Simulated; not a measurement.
As2O3 (Fd-3m) from a database structure, relaxed with r2SCAN+rVV10. Space group Fd-3m (No. 227), cubic; a = 10.922 Å in the conventional setting, 16.29 Å³ an atom. As has 3 O at 1.80 Å; O has 2 As at 1.80 Å.

3 runs of a plane-wave code on this cell differ in the functional (and in the settings that go with it). Levels are in eV from each run's valence top; v1 is the last filled band, c1 the first empty one.

Run A, mean stress +5.7 GPa (compression positive):
```tsv
point	v4	v3	v2	v1	c1	c2
Γ	-0.25	-0.13	-0.13	-0.13	4.20	4.20
X	-0.31	-0.31	0.00	0.00	4.51	4.51
U	-0.25	-0.17	-0.10	-0.01	4.54	4.67
L	-0.17	-0.17	-0.06	-0.06	4.42	4.42
```

Run B, mean stress +0.2 GPa (compression positive):
```tsv
point	v4	v3	v2	v1	c1	c2
Γ	-0.22	-0.20	-0.20	-0.20	6.20	6.20
X	-0.38	-0.38	0.00	0.00	6.54	6.54
U	-0.32	-0.19	-0.12	-0.01	6.57	6.71
L	-0.24	-0.24	-0.05	-0.05	6.42	6.42
```

Run C, mean stress +0.2 GPa (compression positive):
```tsv
point	v4	v3	v2	v1	c1	c2
Γ	-0.22	-0.19	-0.19	-0.19	5.45	5.45
X	-0.38	-0.38	0.00	0.00	5.79	5.79
U	-0.32	-0.19	-0.12	-0.01	5.81	5.96
L	-0.23	-0.23	-0.05	-0.05	5.67	5.67
```

**Question.** Match the runs to PBE, HSE06, PBE0.

**Answer.** A is PBE, B is PBE0, C is HSE06. In order of the gap: PBE 4.17, HSE06 5.40, PBE0 6.15 eV.

(Simulation; spin polarisation is off.)

Spin-orbit coupling is left out.

The program warns that its thresholds are loose for a hybrid's stress.

The meshes of the hybrids are coarse, so their gaps aren't converged to the digits shown.

Time and hardware: 5 timed runs behind this (inputs of 20 atoms) needed 3.3 to 49 s of wall time each (median 14 s), on one NVIDIA H100 GPU, with 2 threads of AMD EPYC 7R13 (Zen 3). Among them: PBE band structure, 3.3 s; r2SCAN+rVV10 relaxation, 14 s; PBE0 single point, 45 s; HSE06 single point, 49 s. Each time covers all that its run computed. The hosts were shared with other jobs. The program was a development build.
